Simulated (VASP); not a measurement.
The system is NbRh.

```
Rh Nb
1.0
     4.51000    0.00000    0.00000
     0.00000    2.81300    0.00000
     0.00000    0.00000    4.80800
Rh Nb
2 2
Direct
  0.75000 0.50000 0.32800
  0.25000 0.50000 0.67200
  0.75000 0.00000 0.81800
  0.25000 0.00000 0.18200
```

Base run:

| Item | Value |
| --- | --- |
| Program | VASP 6.6.1 |
| Functional | r2SCAN |
| Potentials or basis | VASP PAW PBE potentials, release 64 (Rh_pv, Nb_sv) |
| Cutoff | 520 eV |
| k mesh | 5 × 7 × 5 |
| Occupations | fermi-dirac, width 0.05 eV |
| Spin | no spin polarisation |
| Hubbard terms | Nb d U = 6 eV, Rh d U = 6 eV |

Its results: band gap on the k mesh none (metal or under the smearing width); pressure 11.3 GPa; largest force 1.302 eV/Å.

After a change of settings the same cell gave: band gap on the k mesh none (metal or under the smearing width); pressure 12.4 GPa; largest force 1.627 eV/Å. Which change was it?
A. hubbard terms from Nb d U = 6 eV, Rh d U = 6 eV to Nb d U = 5 eV, Rh d U = 5 eV
B. hubbard terms from Nb d U = 6 eV, Rh d U = 6 eV to none
C. hubbard terms from Nb d U = 6 eV, Rh d U = 6 eV to Nb d U = 8 eV, Rh d U = 8 eV

C.

Caveats: the PAW data sets were made with another functional, which shifts forces and pressure a little; U without spin polarisation on a metal has little footing; the U is typed as a test and isn't derived for this compound.

Wall times with 4 atoms in the input: r2SCAN+U single point (6 runs), 4.7 to 7.1 min each; r2SCAN single point, 6.2 min. They ran on one MPI rank of Intel Xeon Platinum 8375C (Ice Lake). Launch command: `mpirun -np 1 vasp_std > vasp.out`. Each time covers all that its run computed. The hosts were shared with other jobs.
